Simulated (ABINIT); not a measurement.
# WO3 (P6/mmm) in ABINIT: band structure with PBEsol

Aim: the band structure of WO3 with PBEsol.

Everything below comes from runs of ABINIT 10.8.3 (patched build). Logs are shortened: lines on timing, memory, paths and dates and some standing lists are left out, and cuts for length are marked. The log counts tension as positive stress, the text compression.

**1. The crystal as given**

The structure is hexagonal, space group P6/mmm (No. 191). Conventional cell: a = 7.298 Å, b = 7.298 Å, c = 3.899 Å, α = 90.00°, β = 90.00°, γ = 120.00°. Around W (site symmetry mmm) lie 6 O at 1.89 to 1.95 Å. O (site symmetry mm2) has 2 W at 1.89 Å as nearest neighbours. O (site symmetry mmm) has 2 W at 1.95 Å as nearest neighbours.

**2. Band structure, PBEsol**

The input, run.abi:

```
# Datasets: ground state, then fixed potential
ndtset 2

# Pseudopotentials
pp_dirpath "./"
pseudos "W.GGA_PBE-JTH.xml, O.GGA_PBE-JTH.xml"

# Structure
acell 7.298 7.298 3.899 Angstrom
rprim
     1.0000000000     0.0000000000     0.0000000000
    -0.5000000000     0.8660254038     0.0000000000
     0.0000000000     0.0000000000     1.0000000000
ntypat 2
znucl 74 8
natom 12
typat 1 1 1 2 2 2 2 2 2 2 2 2
xred
     0.0000000000     0.5000000000     0.0000000000
     0.5000000000     0.5000000000     0.0000000000
     0.5000000000     0.0000000000     0.0000000000
     0.4240000000     0.2120000000     0.0000000000
     0.2120000000     0.7880000000     0.0000000000
     0.7880000000     0.5760000000     0.0000000000
     0.5760000000     0.7880000000     0.0000000000
     0.7880000000     0.2120000000     0.0000000000
     0.2120000000     0.4240000000     0.0000000000
     0.0000000000     0.5000000000     0.5000000000
     0.5000000000     0.5000000000     0.5000000000
     0.5000000000     0.0000000000     0.5000000000

# Plane-wave basis
ecut 625.861884 eV
pawecutdg 45.0
pawxcdev 0
pawovlp 30

# Exchange and correlation
ixc -116133

# Bands and occupations
occopt 3
tsmear 0.00183747

# SCF cycle
nstep 100

# Output
iomode 3
prtwf 0
prteig 0
prtebands 0
enunit 1
prtden1 1

# Dataset 1
kptopt1 1
ngkpt1 4 4 7
nshiftk1 1
shiftk1 0.0 0.0 0.0
nband1 58
tolvrs1 1.0e-9

# Dataset 2: bands along G-M-K-G-A-L-H-A
iscf2 -2
getden2 1
nband2 64
nbdbuf2 4
tolwfr2 1.0e-11
kptopt2 -7
ndivsm2 5
prteig2 1
prtvol2 -3
kptbounds2
     0.0000000000     0.0000000000     0.0000000000
     0.5000000000     0.0000000000     0.0000000000
     0.3333333333     0.3333333333     0.0000000000
     0.0000000000     0.0000000000     0.0000000000
     0.0000000000     0.0000000000     0.5000000000
     0.5000000000     0.0000000000     0.5000000000
     0.3333333333     0.3333333333     0.5000000000
     0.0000000000     0.0000000000     0.5000000000
```

Potentials or basis: JTH PAW PBE v2.0.

Launch:

```sh
> abinit run.abi > log 2>&1
```

run.abo:

```text
.Version 10.8.3 of ABINIT
 DATASET    1 : space group P6/m m m (#191); Bravais hP (primitive hexag.)
================================================================================
 Values of the parameters that define the memory need for DATASET  1.
     intxc =       0    ionmov =       0      iscf =      17    lmnmax =      18
     lnmax =       6     mgfft =      60  mpssoang =       3    mqgrid =    3607
     natom =      12  nloc_mem =       2    nspden =       1   nspinor =       1
    nsppol =       1      nsym =      24    n1xccc =       1    ntypat =       2
    occopt =       3   xclevel =       2
       mpw =        6430          nfft =      115200          nkpt =          16
 PAW method is used; the additional fine FFT grid is defined by:
   mgfftf=        90    nfftf =    388800
================================================================================
================================================================================

 DATASET    2 : space group P6/m m m (#191); Bravais hP (primitive hexag.)
================================================================================
 Values of the parameters that define the memory need for DATASET  2.
     intxc =       0    ionmov =       0      iscf =      -2    lmnmax =      18
     lnmax =       6     mgfft =      60  mpssoang =       3    mqgrid =    3607
     natom =      12  nloc_mem =       2    nspden =       1   nspinor =       1
    nsppol =       1      nsym =      24    n1xccc =       1    ntypat =       2
    occopt =       3   xclevel =       2
       mpw =        6448          nfft =      115200          nkpt =          63
 PAW method is used; the additional fine FFT grid is defined by:
   mgfftf=        90    nfftf =    388800
================================================================================
================================================================================

--------------------------------------------------------------------------------
------------- Echo of variables that govern the present computation ------------
--------------------------------------------------------------------------------
 -outvars: echo values of preprocessed input variables --------
            acell      1.3791221267E+01  1.3791221267E+01  7.3680421649E+00 Bohr
              amu      1.83850000E+02  1.59994000E+01
             ecut      2.30000000E+01 Hartree
           enunit           1
           getden1          0
[... 1770 lines left out ...]
  -2.26012   -1.97967   -1.92717   -1.92651   -1.92135   -1.07504   -1.07081   -0.91950
  -0.75070   -0.73741   -0.69807   -0.67364   -0.50280   -0.35855   -0.31906   -0.30571
   1.13376    1.24586    1.26887    2.99184    2.99930    4.62888    4.73038    4.74513
[... 536 lines left out ...]
  -6.00416   -5.88073   -5.87842   -5.22523   -5.04384   -4.72317   -4.71519   -2.63797
  -2.58130   -2.50363   -2.20638   -2.16647   -2.00173   -1.95985   -1.92800   -1.85029
  -1.67847   -1.25717   -1.22442   -0.71707   -0.69931    0.50177    0.57400    0.57696
   3.02109    3.02977    4.33314    4.38092    4.38418    5.38454    5.81037    5.86992
   5.87819    8.04288    8.05820    9.31549    9.50520   10.32876   11.36400   12.41570
 kpt#  63, nband= 64, wtk=  1.00000, kpt=  0.0000  0.0000  0.5000 (reduced coord)
 -74.28309  -74.28068  -74.28068  -38.57589  -38.56486  -38.56486  -38.48077  -38.43997
 -38.43859  -38.43859  -38.43142  -38.43142  -17.83667  -17.38345  -17.38345  -15.91911
 -15.83469  -15.83469  -15.60726  -15.52472  -15.52472   -6.62437   -6.48118   -6.48118
  -6.00450   -5.88186   -5.88186   -5.23740   -5.05184   -4.72551   -4.72551   -2.59624
  -2.48559   -2.48559   -2.04912   -2.03532   -1.98583   -1.98583   -1.93128   -1.93128
  -1.87799   -1.27465   -1.27465   -0.69291   -0.69291    0.50571    0.57948    0.57948
   3.00267    3.00267    4.32783    4.37818    4.37818    5.38919    5.82442    5.88532
   5.88532    8.03213    8.03213    9.29115    9.49319   10.31734   11.36227   12.48281

== END DATASET(S) ==============================================================
================================================================================

 -outvars: echo values of variables after computation  --------
            acell      1.3791221267E+01  1.3791221267E+01  7.3680421649E+00 Bohr
           etotal1    -3.5238009948E+02
            fcart1    -0.0000000000E+00  1.8070036208E-20 -0.0000000000E+00
                      -0.0000000000E+00  1.8070036208E-20 -0.0000000000E+00
                      -0.0000000000E+00  1.8070036208E-20 -0.0000000000E+00
                       9.2315848211E-04  5.3298579814E-04  3.9257239862E-31
                       9.2315848211E-04 -5.3298579814E-04 -0.0000000000E+00
                      -0.0000000000E+00 -1.0659715963E-03 -0.0000000000E+00
                      -9.2315848211E-04 -5.3298579814E-04 -3.9257239862E-31
                      -9.2315848211E-04  5.3298579814E-04 -0.0000000000E+00
                      -0.0000000000E+00  1.0659715963E-03 -0.0000000000E+00
                      -0.0000000000E+00  1.8070036208E-20 -0.0000000000E+00
                      -0.0000000000E+00  1.8070036208E-20 -0.0000000000E+00
                      -0.0000000000E+00  1.8070036208E-20 -0.0000000000E+00
            rprim      1.0000000000E+00  0.0000000000E+00  0.0000000000E+00
                      -5.0000000000E-01  8.6602540380E-01  0.0000000000E+00
                       0.0000000000E+00  0.0000000000E+00  1.0000000000E+00
           strten1    -1.9978999852E-04 -1.9978999894E-04  4.2111828770E-04
                       0.0000000000E+00  0.0000000000E+00  0.0000000000E+00
           xangst     -1.8245000000E+00  3.1601266985E+00  0.0000000000E+00
                       1.8245000000E+00  3.1601266985E+00  0.0000000000E+00
                       3.6490000000E+00  0.0000000000E+00  0.0000000000E+00
                       2.3207640000E+00  1.3398937201E+00  0.0000000000E+00
                      -1.3282360000E+00  4.9803596768E+00  0.0000000000E+00
                       3.6490000000E+00  3.6404659566E+00  0.0000000000E+00
                       1.3282360000E+00  4.9803596768E+00  0.0000000000E+00
                       4.9772360000E+00  1.3398937201E+00  0.0000000000E+00
                       4.7886297871E-17  2.6797874403E+00  0.0000000000E+00
                      -1.8245000000E+00  3.1601266985E+00  1.9495000000E+00
                       1.8245000000E+00  3.1601266985E+00  1.9495000000E+00
                       3.6490000000E+00  0.0000000000E+00  1.9495000000E+00
             xred      2.7278011558E-17  5.0000000000E-01  0.0000000000E+00
                       5.0000000000E-01  5.0000000000E-01  0.0000000000E+00
                       5.0000000000E-01  0.0000000000E+00  0.0000000000E+00
                       4.2400000000E-01  2.1200000000E-01  0.0000000000E+00
                       2.1200000000E-01  7.8800000000E-01  0.0000000000E+00
                       7.8800000000E-01  5.7600000000E-01  0.0000000000E+00
                       5.7600000000E-01  7.8800000000E-01  0.0000000000E+00
                       7.8800000000E-01  2.1200000000E-01  0.0000000000E+00
                       2.1200000000E-01  4.2400000000E-01  0.0000000000E+00
                       2.7278011558E-17  5.0000000000E-01  5.0000000000E-01
                       5.0000000000E-01  5.0000000000E-01  5.0000000000E-01
                       5.0000000000E-01  0.0000000000E+00  5.0000000000E-01
 Calculation completed.
```

Wall time 11 min (1 thread of AMD EPYC 9R45 (Zen 5), shared host); peak memory 0.59 GiB.

Results:

| Property | Result |
| --- | --- |
| Free energy | -9588.7510 eV |
| Pressure | -0.2 GPa |
| Largest force | 0.055 eV/Å |
| Band gap on the k mesh | 0.57 eV, indirect (least direct gap 1.40 eV) |
| Band gap along the path | 0.52 eV, indirect (least direct gap 1.40 eV) |

Forces on the atoms (eV/Å):
```
W    0.000  0.000  0.000
W    0.000  0.000  0.000
W    0.000  0.000  0.000
O    0.047  0.027  0.000
O    0.047 -0.027  0.000
O    0.000 -0.055  0.000
O   -0.047 -0.027  0.000
O   -0.047  0.027  0.000
O    0.000  0.055  0.000
O    0.000  0.000  0.000
O    0.000  0.000  0.000
O    0.000  0.000  0.000
```

Levels at the corners of the path, in eV from the valence-band top:
| point | band 45 | band 46 | band 47 | band 48 | band 49 | band 50 | band 51 | band 52 |
| --- | --- | --- | --- | --- | --- | --- | --- | --- |
| Γ | -1.06 | -0.93 | -0.88 | -0.88 | 0.52 | 0.64 | 0.64 | 2.39 |
| M | -1.16 | -0.90 | -0.87 | -0.81 | 0.60 | 2.53 | 2.60 | 2.62 |
| K | -1.31 | -1.08 | -1.08 | -0.67 | 1.70 | 1.70 | 1.91 | 2.44 |
| Γ | -1.06 | -0.93 | -0.88 | -0.88 | 0.52 | 0.64 | 0.64 | 2.39 |
| A | -1.27 | -0.07 | 0.00 | 0.00 | 2.42 | 2.42 | 3.75 | 3.80 |
| L | -0.59 | -0.54 | -0.44 | -0.03 | 2.66 | 3.54 | 3.78 | 4.15 |
| H | -0.84 | -0.31 | -0.22 | -0.22 | 2.49 | 3.99 | 3.99 | 4.01 |
| A | -1.27 | -0.07 | 0.00 | 0.00 | 2.42 | 2.42 | 3.75 | 3.80 |

Caveat: the PAW data sets were made with another functional, which shifts forces and pressure a little; spin-orbit coupling is left out, which moves the levels of the heavy elements; the atomic spheres overlap. A hybrid or GW would open this gap; PBEsol tends to underestimate it.
